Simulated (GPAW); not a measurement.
TaN:

```
Ta N
1.0
     0.00000    2.21132    2.21132
     2.21132    0.00000    2.21132
     2.21132    2.21132    0.00000
Ta N
1 1
Cartesian
  2.2113 2.2113 2.2113
  0.0000 0.0000 0.0000
```

The cell comes from a database or a generator and needn't be the stable form of this composition.

| Item | Value |
| --- | --- |
| Program | GPAW 26.7.0 |
| Task | relaxation of cell and atoms |
| Functional | PBEsol |
| Dispersion | D3 |
| Potentials or basis | PAW data sets generated in the run's folder for this functional |
| Cutoff | 800 eV |
| Basis | pw |
| k mesh | 10 × 10 × 10 |
| Occupations | fermi-dirac, width 0.05 eV |
| Spin | no spin polarisation |

At the start: pressure -16.7 GPa; volume 10.81 Å³/atom.

Problem. How do energy, volume and symmetry change on relaxing?

Solution. Over 4 steps the energy falls by 26.7 meV/atom and the volume is 10.29 Å³/atom (-4.9 %); space group Fm-3m (No. 225, to 0.05 Å).

The path:
| step | energy change (eV) | largest force (eV/Å) | pressure (GPa) | volume (Å³) |
| --- | --- | --- | --- | --- |
| 1 | 0.0000 | 0.0000 | -16.75 | 21.63 |
| 2 | -0.0400 | 0.0000 | -9.10 | 21.11 |
| 3 | -0.0533 | 0.0000 | 0.62 | 20.54 |
| 4 | -0.0535 | 0.0000 | -0.02 | 20.57 |

Final structure:
```
CELL_PARAMETERS angstrom
0.00000 2.17486 2.17486
2.17486 0.00000 2.17486
2.17486 2.17486 0.00000
ATOMIC_POSITIONS crystal
Ta 0.50000 0.50000 0.50000
N 0.00000 0.00000 0.00000
```

Caveat: the real-space grid changes only in steps as the cell moves; pairwise dispersion overbinds metals, which lowers pressure and volume.

The PBEsol+D3 cell relaxation behind this (2 atoms in its input) needed 68 s of wall time on one thread of Arm Neoverse V2. The host was shared with other jobs.
